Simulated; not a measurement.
## Si: one atom moved along a line

The calculation used an electronic-structure code, DFT PBE+D3(BJ), scalar-relativistic, plane waves, PAW. Cutoff 420 eV, Γ-centred 16×16×16 k-points, Gaussian smearing of 0.15 eV. No spin polarisation. Energies are free energies at this smearing, counted from the undisturbed cell; pressure is positive in compression.

The starting cell (relaxed at this level; this form isn't the usual structure):

```
Si
1.0
     0.00000    0.00000   -5.23828
    -3.23912   -3.23912   -2.61914
    -3.23912    3.23912   -2.61914
Si
8
Cartesian
  -3.2391 0.0000 -5.2383
  -1.6196 -1.6196 -3.9287
  -3.2391 0.0000 -2.6191
  -1.6196 1.6196 -3.9287
  -1.6196 -1.6196 -1.3096
  0.0000 0.0000 -2.6191
  -1.6196 1.6196 -1.3096
  0.0000 0.0000 0.0000
```

Atom 1 (Si) is moved by x along the Cartesian unit vector (0.707, -0.707, 0.000); the cell and all other atoms stay fixed. The cell is metallic on the mesh throughout.

Task: Over the sampled range (-0.6000 to 0.4000), is the undisturbed cell the lowest point?

Result: Yes, every other sampled point lies higher.

The scan:

```tsv
x (Å)	ΔE (meV/cell)
-0.6000	1122.8
-0.2000	80.4
0.0000	0.0
0.4000	388.7
```

Timing: 4 of the runs behind this (PBE+D3(BJ) single point; inputs of 8 atoms) took 48 s to 2.1 min of wall time each, on one thread (processor not recorded). The program was a development build.
